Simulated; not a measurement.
Runs of the program on SnAs. It takes space group Fm-3m (No. 225, cubic). Conventional cell: a = 5.681 Å, b = 5.681 Å, c = 5.681 Å, α = 90.00°, β = 90.00°, γ = 90.00°. Sn (site symmetry m-3m) has 6 As at 2.84 Å as nearest neighbours. Around As (site symmetry m-3m) lie 6 Sn at 2.84 Å.

```tsv
task	level	potentials or basis	spin	cell	k mesh	cutoff (eV)	smearing	sphere radius (all atoms)	kpoints mp grid shift	other functionals evaluated on the density	scf lower state search	basis error allowed	other keys	mesh quality	gap on the mesh (eV)	pressure (GPa)
single point	PBE	all-electron LAPW, scalar-relativistic	off	as given	5 × 5 × 5	209	fermi-dirac 0.02 eV	-	-	-	-	0.002 eV/atom	-	coarse	none	(a)
single point	PBE	all-electron LAPW, scalar-relativistic	off	as given	8 × 8 × 8	228	fermi-dirac 0.05 eV	-	-	-	-	0.001 eV/atom	-	not flagged	none	4.9
elastic constants	PBE+D4	all-electron LAPW, scalar-relativistic	off	as given	6 × 6 × 6	297	fermi-dirac 0.025 eV	1.278 Å	-	-	-	0.002 eV/atom	hamiltonian.pseudopotentials.lapw.muffin_tin_radii = 1.278	coarse	none	(b)
single point	RPBE	all-electron LAPW, non-relativistic	collinear, ferromagnetic start	cell stretched	8 × 8 × 8	183	fermi-dirac 0.01 eV	-	[0.5, 0.5, 0.5]	PBE, RPBE, revPBE	-	0.002 eV/atom	kpoints.mp_grid.shift = [0.5, 0.5, 0.5]	not flagged	none	-2.9
electron localisation function	r2SCAN	all-electron PAW datasets made for the crystal	off	cell stretched	8 × 8 × 8	300	tetrahedron-uncorrected	-	-	-	off	-	scf.lower_state_search = off; scf.occupations.width = left out; …	not flagged	none	0.2
```

Fill in the values left out.

(a) 4.4; (b) 1.4.

Caveats: some runs use coarse meshes; the k mesh is thin for a metal, which can move the energy by tens of meV per atom (some runs); elastic constants of metals need much finer meshes, so these are rough (some runs); pairwise dispersion overbinds metals, which lowers pressure and volume (some runs); relativity is left out, which matters for the heavier elements (some runs); the starting moments weren't kept (some runs).

A k mesh can miss the band edges, and the runs leave out spin-orbit coupling on As, Sn.

A gap of «none» marks a metal or a gap under the smearing width.

The runs don't all hold the same shells in valence.

Run times: 5 timed runs behind this (inputs of 2 atoms) took 4 to 66 s of wall time each (median 19 s), on one thread of Arm Neoverse N1 or Intel Xeon Platinum 8488C (Sapphire Rapids). Of these: PBE single point (2 runs), 4 to 14 s each; RPBE single point, 39 s; PBE+D4 elastic-constant run, 66 s. Launch command: `dft run input.yaml --threads 1 --pin off --max-ram 2560MiB --backend cpu --events-out ev --progress --plain --runs-dir out`. Each time covers all that its run computed. The hosts were shared, so the times are rough. The program was a development build.
